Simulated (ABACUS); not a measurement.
**Lu: equation of state with PBEsol**

Crystal: Lu.

```
CELL_PARAMETERS angstrom
3.50310 0.00000 0.00000
-1.75155 3.03377 0.00000
0.00000 0.00000 5.55090
ATOMIC_POSITIONS crystal
Lu 0.66667 0.33333 0.75000
Lu 0.33333 0.66667 0.25000
```

```json
{"Program": "ABACUS 3.10.1", "Task": "equation of state", "Functional": "PBEsol", "Potentials or basis": "PseudoDojo NC SR 0.4.1 PBE standard", "Cutoff": "1361 eV", "Density cutoff": "5442 eV", "Basis": "plane waves", "k mesh": "6 × 6 × 4", "Occupations": "fermi-dirac, width 0.05 eV", "Spin": "no spin polarisation", "Radial cutoff of the potentials (pseudo_rcut)": "7 bohr", "SCF threshold on the density": "1e-08", "Max SCF steps": "100", "Eigensolver": "dav", "Mixing": "broyden", "Mixing share": "0.7", "Symmetry key": "1", "Bands": "30"}
```

```json
{"Equilibrium volume": "27.32 Å³/atom (rough: see the caveat)", "Bulk modulus at fixed shape and positions": "52 GPa (rough)"}
```

Energy against volume, from the lowest point:
```
volume (Å³/atom)  energy (meV/atom)
          27.727               0.00
          28.906              12.74
          30.086              38.27
          31.266              74.37
```

All runs of the series together: 120 s on 4 threads of Intel(R) Xeon(R) Platinum 8259CL CPU @ 2.50GHz (Skylake/Cascade Lake) (shared host).

Caveat: the minimum lies near or beyond the end of the volumes run; the cell was scaled at fixed shape and fractional positions, which overstates the stiffness of a crystal with free parameters, most of all of layers and chains; the potentials were made for another functional, which shifts forces and pressure. The run has no spin-orbit coupling, so splittings on Lu are missing.
